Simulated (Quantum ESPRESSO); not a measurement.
## Ge2Mo under changes of volume

One of the cells (15.041 Å³/atom); the others are scaled copies at fixed shape and fractional positions:

```
CELL_PARAMETERS angstrom
-1.66010 1.66010 4.09319
1.66010 -1.66010 4.09319
1.66010 1.66010 -4.09319
ATOMIC_POSITIONS crystal
Mo 0.00000 0.00000 0.00000
Ge 0.33833 0.33833 0.00000
Ge 0.66167 0.66167 0.00000
```

The cell comes from a database or a generator and needn't be the stable form of this composition.

* Program: Quantum ESPRESSO 7.5
* Functional: r2SCAN
* Potentials or basis: SG15 PBE 1.2
* Cutoff: 952 eV
* Density cutoff: 3810 eV
* k mesh: 4 × 4 × 4
* Occupations: fermi-dirac, width 0.05 eV
* Spin: no spin polarisation

```csv
volume (Å³/atom),energy over the lowest point (meV/atom),pressure (GPa),largest force (eV/Å)
14.138,20.09,9.8,0.330
14.439,5.93,5.2,0.233
14.740,0.00,1.1,0.142
15.041,?,?,?
15.341,9.30,-5.9,0.020
15.642,23.02,-8.8,0.093
15.943,41.90,-11.4,0.160
```

Question: What does the run at 15.041 Å³/atom give?

Answer: Energy over the lowest point 1.39 meV/atom; pressure -2.6 GPa; largest force 0.059 eV/Å.

Worked out: A Birch-Murnaghan fit of order 3 (a polynomial in V^(-2/3)) to the other rows has its minimum at 14.83 Å³/atom with B0 = V·E''(V) = 186 GPa and B' = 4.7 at fixed shape and positions, which overstates the stiffness. It gives 1.41 meV/atom at 15.041 Å³/atom, against the run's 1.39, and -dE/dV = -2.6 GPa, against -2.6.

Energies are extrapolated to zero smearing.

Caveats: all runs use coarse meshes; the potentials were made for another functional, which shifts forces and pressure.

Cost: 6 timed runs behind this (r2SCAN single point; inputs of 3 atoms) took 3 to 3.8 min of wall time each (median 3.1 min), on 2 MPI ranks of Arm Neoverse V2. Launch command: `OMP_NUM_THREADS=1 mpirun -n 2 pw.x -nk 2 -in pw.in > pw.out`. The hosts were shared with other jobs.
